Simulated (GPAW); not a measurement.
# SiC (Moissanite) (P6_3mc) in GPAW: settings compared

Aim: see how the results for SiC (Moissanite) move with the level of theory and the settings. Levels: AM05, PBE. Tasks: relaxation of cell and atoms, single point.

Program: GPAW 26.7.0. These are calculated values, not measurements. Logs are shortened: lines on timing, memory, paths and dates and some standing lists are left out, and cuts for length are marked. The log counts tension as positive stress, the text compression.

**1. The crystal as given**

It takes space group P6_3mc (No. 186, hexagonal). Conventional cell: a = 3.076 Å, b = 3.076 Å, c = 5.048 Å, α = 90.00°, β = 90.00°, γ = 120.00°. Si (site symmetry 3m) is surrounded by 4 C at 1.87 to 1.94 Å. Around C (site symmetry 3m) lie 4 Si at 1.87 to 1.94 Å.

**2. Relaxation of cell and atoms, AM05, target pressure 1 GPa, at which the enthalpy is minimised**

Contents of run.py:

```python
from ase.filters import FrechetCellFilter
from ase.io import read, write
from ase.optimize import BFGS
from ase.units import GPa
from gpaw import GPAW, PW, setup_paths

setup_paths.insert(0, '.')

atoms = read('SiC.cif')

calc = GPAW(mode=PW(800),
            xc='AM05',
            kpts={'size': (7, 7, 4), 'gamma': True},
            occupations={'name': 'fermi-dirac', 'width': 0.05},
            nbands=18,
            convergence={'density': 1e-06, 'energy': 1e-06, 'eigenstates': 1e-10},
            maxiter=150,
            txt='gpaw.txt')
atoms.calc = calc
opt = BFGS(FrechetCellFilter(atoms, scalar_pressure=1 * GPa), trajectory='relax.traj', logfile='-')
done = opt.run(fmax=0.01, steps=60)
calc.write('gs.gpw')
write('result.traj', atoms)
print('Converged:', done)
print('Cell:', atoms.cell.cellpar().round(4))
print('Volume:', round(atoms.get_volume(), 4))
print(atoms.get_scaled_positions().round(5))
```

Contents of SiC.cif:

```cif
data_SiC
_cell_length_a 3.07600000
_cell_length_b 3.07600000
_cell_length_c 5.04800000
_cell_angle_alpha 90.00000000
_cell_angle_beta 90.00000000
_cell_angle_gamma 120.00000000
_space_group_name_H-M_alt 'P6_3mc'
_space_group_name_Hall 'P 6c -2c'
_space_group_IT_number 186
loop_
_space_group_symop_operation_xyz
'x,y,z'
'x-y,x,z+1/2'
'-y,x-y,z'
'-x,-y,z+1/2'
'-x+y,-x,z'
'y,-x+y,z+1/2'
'y,x,z+1/2'
'x,x-y,z'
'x-y,-y,z+1/2'
'-y,-x,z'
'-x,-x+y,z+1/2'
'-x+y,y,z'
loop_
_atom_site_label
_atom_site_type_symbol
_atom_site_symmetry_multiplicity
_atom_site_Wyckoff_symbol
_atom_site_fract_x
_atom_site_fract_y
_atom_site_fract_z
_atom_site_occupancy
Si1 Si 2 b 0.6666666667 0.3333333333 0.5000000000 1
C1 C 2 b 0.6666666667 0.3333333333 0.8850000000 1
```

Potentials or basis: PAW data sets generated in the run's folder for this functional, pw.

Run with:

```sh
$ gpaw-setup -f AM05 C Si
$ OMP_NUM_THREADS=1 python run.py
```

gpaw.txt:

```text
__  _  _
 | _ |_)|_||  |
 |__||  | ||/\| - 26.7.0

Input parameters:
  mode=PW(ecut=800.0),
  convergence={'density': 1e-06, 'energy': 1e-06, 'eigenstates': 1e-10},
  kpts=MonkhorstPack(size=(7, 7, 4), gamma=True),
  maxiter=150,
  nbands=18,
  occupations=Occupations(name='fermi-dirac', width=0.05),
  xc=XC(name='AM05')

Diagonalizing LCAO Hamiltonian
Converting LCAO to pw mode

           C

           Si
        C

        Si

Atoms  # Å, Bohr magnetons
|   | symbol |        x |        y |        z |    initial magnetic moments |
|---|--------|----------|----------|----------|-----------------------------|
| 0 |     Si | 1.538000 | 0.887965 | 2.524000 | ( 0.0000,  0.0000,  0.0000) |
| 1 |     Si | 0.000000 | 1.775929 | 0.000000 | ( 0.0000,  0.0000,  0.0000) |
| 2 |      C | 1.538000 | 0.887965 | 4.467480 | ( 0.0000,  0.0000,  0.0000) |
| 3 |      C | 0.000000 | 1.775929 | 1.943480 | ( 0.0000,  0.0000,  0.0000) |

Unit cell  # Å
| periodic |         x |        y |        z |  lengths |     angles |
|----------|-----------|----------|----------|----------|------------|
|      yes |  3.076000 | 0.000000 | 0.000000 | 3.076000 |  90.000000 |
|      yes | -1.538000 | 2.663894 | 0.000000 | 3.076000 |  90.000000 |
|      yes |  0.000000 | 0.000000 | 5.048000 | 5.048000 | 120.000000 |

Number of symmetries: 6
Symmetry operations  # r_c * U_cc + t_c -> r_c
|   | kind |            matrix            |
|---|------|------------------------------|
| 0 |  σ   |  1, 1, 0,  0,-1, 0,  0, 0, 1 |
| 1 |  E   |  1, 0, 0,  0, 1, 0,  0, 0, 1 |
| 2 |  C3  |  0, 1, 0, -1,-1, 0,  0, 0, 1 |
| 3 |  σ   |  0,-1, 0, -1, 0, 0,  0, 0, 1 |
| 4 |  σ   | -1, 0, 0,  1, 1, 0,  0, 0, 1 |
| 5 |  C3  | -1,-1, 0,  1, 0, 0,  0, 0, 1 |
[... 131 lines left out ...]
SCF iterations
|iter     | |      energy | eigst |  dens |
|---------|-|-------------|-------|-------|
|iter:   1| |  -34.052961 | -0.14 |       |
|iter:   2| |  -33.331258 | -2.20 | -0.57 |
|iter:   3| |  -30.876065 | -0.77 | -0.62 |
|iter:   4| |  -30.879978 | -2.75 | -1.33 |
|iter:   5| |  -30.884713 | -3.43 | -1.71 |
|iter:   6| |  -30.884873 | -5.27 | -2.69 |
|iter:   7| |  -30.884885 | -6.54 | -3.32 |
|iter:   8| |  -30.884885c| -7.98 | -4.11 |
|iter:   9| |  -30.884885c| -8.70 | -4.59 |
|iter:  10| |  -30.884885c|-10.00 | -5.26 |
|iter:  11| |  -30.884885c|-10.98c| -5.73 |
|iter:  12| |  -30.884885c|-10.34c| -6.05c|

Converged in 12 steps
Energy contributions relative to reference atoms: (reference = -17764.734521)

Energy contributions:
  Kinetic:          33.445236
  Coulomb:         -28.254790
  Zero:             -0.032589
  External:          0.000000
  Xc:              -36.042742
  Entropy:          -0.000000
  Spinorbit:         0.000000
  ----------------------------
  Free energy:     -30.884885
  Extrapolated:    -30.884885
[... 26 lines left out ...]
Gap: 2.494 eV
Transition (v -> c):
  (s=0, k=0, n=7, [0.00, 0.00, 0.00]) -> (s=0, k=22, n=8, [0.43, 0.29, 0.00])
Direct/indirect transitions are different
Direct gap: 4.035 eV
Transition at: (s=0, k=19, n=7, [0.43, 0.00, 0.00])

Stress tensor  # eV/Ang^3
|         x |         y |        z |
|-----------|-----------|----------|
| -0.017491 |  0.000000 | 0.000000 |
|  0.000000 | -0.017491 | 0.000000 |
|  0.000000 |  0.000000 | 0.015893 |

Forces  # eV/Ang
|       x |        y |        z |
|---------|----------|----------|
| 0.00000 |  0.00000 |  0.75457 |  # Si   0
| 0.00000 |  0.00000 |  0.75457 |  # Si   1
| 0.00000 | -0.00000 | -0.75454 |  # C    2
| 0.00000 |  0.00000 | -0.75453 |  # C    3

Interpolating wave functions to new cell

           C

           Si
        C
[... 213 lines left out ...]
Gap: 2.519 eV
Transition (v -> c):
  (s=0, k=0, n=7, [0.00, 0.00, 0.00]) -> (s=0, k=22, n=8, [0.43, 0.29, 0.00])
Direct/indirect transitions are different
Direct gap: 3.974 eV
Transition at: (s=0, k=19, n=7, [0.43, 0.00, 0.00])

Stress tensor  # eV/Ang^3
|         x |         y |        z |
|-----------|-----------|----------|
| -0.010115 |  0.000000 | 0.000000 |
|  0.000000 | -0.010115 | 0.000000 |
|  0.000000 |  0.000000 | 0.004996 |

Forces  # eV/Ang
|       x |        y |        z |
|---------|----------|----------|
| 0.00000 |  0.00000 |  0.41193 |  # Si   0
| 0.00000 |  0.00000 |  0.41193 |  # Si   1
| 0.00000 | -0.00000 | -0.41184 |  # C    2
| 0.00000 |  0.00000 | -0.41184 |  # C    3

Interpolating wave functions to new cell

           C

           Si
        C
[... 220 lines left out ...]
Stress tensor  # eV/Ang^3
|         x |         y |         z |
|-----------|-----------|-----------|
| -0.002214 | -0.000000 |  0.000000 |
| -0.000000 | -0.002214 |  0.000000 |
|  0.000000 |  0.000000 | -0.010312 |

Forces  # eV/Ang
|        x |        y |        z |
|----------|----------|----------|
|  0.00000 |  0.00000 | -0.04536 |  # Si   0
|  0.00000 | -0.00000 | -0.04536 |  # Si   1
| -0.00000 |  0.00000 |  0.04542 |  # C    2
| -0.00000 |  0.00000 |  0.04541 |  # C    3

Interpolating wave functions to new cell

           C

           Si
        C

        Si

Atoms  # Å, Bohr magnetons
|   | symbol |        x |        y |        z |    initial magnetic moments |
|---|--------|----------|----------|----------|-----------------------------|
| 0 |     Si | 1.538890 | 0.888479 | 2.542431 | ( 0.0000,  0.0000,  0.0000) |
| 1 |     Si | 0.000000 | 1.776958 | 0.022317 | ( 0.0000,  0.0000,  0.0000) |
| 2 |      C | 1.538890 | 0.888479 | 4.438288 | ( 0.0000,  0.0000,  0.0000) |
| 3 |      C | 0.000000 | 1.776958 | 1.918174 | ( 0.0000,  0.0000,  0.0000) |

Unit cell  # Å
| periodic |         x |        y |         z |  lengths |     angles |
|----------|-----------|----------|-----------|----------|------------|
|      yes |  3.077781 | 0.000000 | -0.000000 | 3.077781 |  90.000000 |
|      yes | -1.538890 | 2.665436 |  0.000000 | 3.077781 |  90.000000 |
|      yes |  0.000000 | 0.000000 |  5.040227 | 5.040227 | 120.000000 |

Number of symmetries: 6
Symmetry operations  # r_c * U_cc + t_c -> r_c
|   | kind |            matrix            |
|---|------|------------------------------|
| 0 |  σ   |  1, 1, 0,  0,-1, 0,  0, 0, 1 |
| 1 |  E   |  1, 0, 0,  0, 1, 0,  0, 0, 1 |
| 2 |  C3  |  0, 1, 0, -1,-1, 0,  0, 0, 1 |
| 3 |  σ   |  0,-1, 0, -1, 0, 0,  0, 0, 1 |
| 4 |  σ   | -1, 0, 0,  1, 1, 0,  0, 0, 1 |
| 5 |  C3  | -1,-1, 0,  1, 0, 0,  0, 0, 1 |
[... 190 lines left out ...]
Stress tensor  # eV/Ang^3
|         x |         y |         z |
|-----------|-----------|-----------|
| -0.003457 | -0.000000 |  0.000000 |
|  0.000000 | -0.003457 | -0.000000 |
|  0.000000 |  0.000000 | -0.008350 |

Forces  # eV/Ang
|        x |       y |        z |
|----------|---------|----------|
|  0.00000 | 0.00000 |  0.00569 |  # Si   0
| -0.00000 | 0.00000 |  0.00566 |  # Si   1
|  0.00000 | 0.00000 | -0.00563 |  # C    2
|  0.00000 | 0.00000 | -0.00560 |  # C    3

Interpolating wave functions to new cell

           C

           Si
        C

        Si

Atoms  # Å, Bohr magnetons
|   | symbol |        x |        y |        z |    initial magnetic moments |
|---|--------|----------|----------|----------|-----------------------------|
| 0 |     Si | 1.538696 | 0.888366 | 2.542687 | ( 0.0000,  0.0000,  0.0000) |
| 1 |     Si | 0.000000 | 1.776733 | 0.022319 | ( 0.0000,  0.0000,  0.0000) |
| 2 |      C | 1.538696 | 0.888366 | 4.438737 | ( 0.0000,  0.0000,  0.0000) |
| 3 |      C | 0.000000 | 1.776733 | 1.918370 | ( 0.0000,  0.0000,  0.0000) |

Unit cell  # Å
| periodic |         x |        y |        z |  lengths |     angles |
|----------|-----------|----------|----------|----------|------------|
|      yes |  3.077391 | 0.000000 | 0.000000 | 3.077391 |  90.000000 |
|      yes | -1.538696 | 2.665099 | 0.000000 | 3.077391 |  90.000000 |
|      yes |  0.000000 | 0.000000 | 5.040736 | 5.040736 | 120.000000 |

Number of symmetries: 6
Symmetry operations  # r_c * U_cc + t_c -> r_c
|   | kind |            matrix            |
|---|------|------------------------------|
| 0 |  σ   |  1, 1, 0,  0,-1, 0,  0, 0, 1 |
| 1 |  E   |  1, 0, 0,  0, 1, 0,  0, 0, 1 |
| 2 |  C3  |  0, 1, 0, -1,-1, 0,  0, 0, 1 |
| 3 |  σ   |  0,-1, 0, -1, 0, 0,  0, 0, 1 |
| 4 |  σ   | -1, 0, 0,  1, 1, 0,  0, 0, 1 |
| 5 |  C3  | -1,-1, 0,  1, 0, 0,  0, 0, 1 |
[... 189 lines left out ...]
Stress tensor  # eV/Ang^3
|         x |         y |         z |
|-----------|-----------|-----------|
| -0.003943 |  0.000000 |  0.000000 |
|  0.000000 | -0.003943 | -0.000000 |
|  0.000000 | -0.000000 | -0.008034 |

Forces  # eV/Ang
|        x |       y |        z |
|----------|---------|----------|
| -0.00000 | 0.00000 |  0.00816 |  # Si   0
|  0.00000 | 0.00000 |  0.00818 |  # Si   1
|  0.00000 | 0.00000 | -0.00810 |  # C    2
|  0.00000 | 0.00000 | -0.00811 |  # C    3

Interpolating wave functions to new cell

           C

           Si
        C
[... 218 lines left out ...]
Stress tensor  # eV/Ang^3
|         x |         y |         z |
|-----------|-----------|-----------|
| -0.006442 |  0.000000 | -0.000000 |
|  0.000000 | -0.006442 |  0.000000 |
|  0.000000 |  0.000000 | -0.006740 |

Forces  # eV/Ang
|        x |        y |        z |
|----------|----------|----------|
| -0.00000 |  0.00000 |  0.00468 |  # Si   0
| -0.00000 |  0.00000 |  0.00469 |  # Si   1
| -0.00000 |  0.00000 | -0.00461 |  # C    2
|  0.00000 | -0.00000 | -0.00462 |  # C    3

# Writing to gs.gpw (mode='')
```

Run time: 1.7 min. Hardware: 1 thread of Arm Neoverse V2, shared host; peak memory 0.23 GiB.

What came out:

```yaml
Free_energy: -30.9207 eV
Relaxed_volume: 10.33 Å³/atom
Relaxed_cell: a = 3.075 Å, b = 3.075 Å, c = 5.044 Å, α = 90.00°, β = 90.00°, γ = 120.00°
Space_group_after_relaxing_to_0.05_Å: P6_3mc (No. 186)
Energy_change_on_relaxing_the_enthalpy_is_what_falls: -8.9 meV/atom
Ionic_steps: 6
Pressure_after_relaxing: 1.0 GPa
Largest_force_after_relaxing: 0.005 eV/Å
Band_gap_on_the_k_mesh: 2.45 eV, indirect (least direct gap 3.93 eV)
```

Forces in eV/Å, atoms in the order of the input:
```
Si   0.000  0.000  0.005
Si   0.000  0.000  0.005
C    0.000  0.000 -0.005
C    0.000  0.000 -0.005
```

Step by step:
```
step  energy change (eV)  largest force (eV/Å)  pressure (GPa)  volume (Å³)
   1              0.0000                0.7546            1.02        41.36
   2             -0.0261                0.4119            0.81        41.36
   3             -0.0358                0.0454            0.79        41.35
   4             -0.0359                0.0057            0.82        41.35
   5             -0.0360                0.0082            0.85        41.34
   6             -0.0358                0.0047            1.05        41.31
```

Final structure:
```xyz
4
Lattice="3.0752 0.0000 0.0000 -1.5376 2.6632 0.0000 0.0000 0.0000 5.0436" Properties=species:S:1:pos:R:3 pbc="T T T"
Si    1.5376    0.8877    2.5446
Si    0.0000    1.7755    0.0228
C     1.5376    0.8877    4.4408
C     0.0000    1.7755    1.9190
```

Caveat: the real-space grid changes only in steps as the cell moves; an odd mesh through Γ misses points on the zone boundary, where band edges often lie.

**3. Single point, PBE**

Contents of run.py:

```python
from ase.dft.bandgap import bandgap
from ase.io import read, write
from ase.units import GPa
from gpaw import GPAW, PW

atoms = read('SiC.cif')

calc = GPAW(mode=PW(340),
            xc='PBE',
            kpts={'size': (7, 7, 4), 'gamma': True},
            occupations={'name': 'fermi-dirac', 'width': 0.05},
            nbands=18,
            convergence={'density': 1e-05, 'energy': 1e-05},
            maxiter=100,
            txt='gpaw.txt')
atoms.calc = calc
energy = atoms.get_potential_energy()
forces = atoms.get_forces()
stress = atoms.get_stress()
calc.write('gs.gpw')
write('result.traj', atoms)
print(f'Energy: {energy:.6f} eV')
print('Forces (eV/A):')
print(forces.round(4))
print('Stress (GPa):', (stress / GPa).round(3))
print('Fermi level:', round(calc.get_fermi_level(), 4), 'eV')
print(f'Gap: {bandgap(calc)[0]:.4f} eV, direct: {bandgap(calc, direct=True)[0]:.4f} eV')
```

SiC.cif is that of step 2.

Potentials or basis: GPAW PAW data sets (gpaw-data 1.2.1), pw.

Run with:

```sh
$ OMP_NUM_THREADS=1 python run.py
```

Wall time 6.3 s (1 thread of Arm Neoverse V2, shared host); peak memory 0.13 GiB.

The run converged, but some of its settings lie outside the range that counts as converged, so its numbers aren't taken as properties of the crystal.

Results:

| Property | Result |
| --- | --- |
| Free energy | -29.3042 eV |
| Pressure | -4.3 GPa |
| Largest force | 0.783 eV/Å |
| Band gap on the k mesh | 2.61 eV, indirect (least direct gap 4.11 eV) |

Caveat: the cutoff is short for stress and forces, so pressures can be off by a GPa or more; an odd mesh through Γ misses points on the zone boundary, where band edges often lie.
